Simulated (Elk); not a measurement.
An Elk run on Pb with settings drawn from a wide range, so not all are converged; totals and levels move with the basis, and no second program has checked them. Computed with DFT, PBE, all-electron APW+lo, Dirac cores, scalar-relativistic bands (Elk 11.2.3 with local patches). Elk's input is in atomic units.

Command: `OMP_NUM_THREADS=1 elk` The run took about 14 s on 1 thread of a shared machine.

```
tasks
  0
  110
  115

xctype
  20

rgkmax
  8

gmaxvr
  18

lmaxapw
  8

lmaxo
  8

lmaxi
  3

nrmtscf
  1.5

nempty
  6

epspot
  1e-06

epsengy
  1e-05

maxscl
  60

swidth
  0.008

stype
  3

lradstp
  4

mixtype
  3

hmaxvr
  6

tforce
  .true.

autolinengy
  .true.

sppath
  './'

avec
  0.00000000000 4.79864731173 4.79864731173
  4.79864731173 0.00000000000 4.79864731173
  4.79864731173 4.79864731173 0.00000000000

atoms
  1
  'Pb.in'
  1
  0.000000000000 0.000000000000 0.000000000000   0.000 0.000 0.000

ngridk
  11 11 11
```

Muffin-tin radii in the species files: Pb 2.66 bohr.

The cell comes from COD entry 9012004, which wasn't checked; take it as a given geometry. The listed cell was then made from it by scaling, straining or moving an atom.

No spin–orbit coupling, which matters for the heavy atoms here.

Q: What does the run give?

A: It converged; total energy -20928.6628 Ha, charge error 0.0023 e; sphere charges Pb 79.97 e; gap none; Pb core levels 1s 87977.7, 2s 15718.3, 2p1/2 15092.4, 2p3/2 12902.4, 3s 3769.5, 3p1/2 3487.6, 3p3/2 2998.9, 3d3/2 2536.4, 3d5/2 2432.5, 4s 850.1, 4p1/2 728.2, 4p3/2 608.6, 4d3/2 410.2, 4d5/2 387.9, 4f5/2 131.1, 4f7/2 126.1, 5s 139.5, 5p1/2 98.0, 5p3/2 75.6 eV below the Fermi level; 17 SCF iterations.
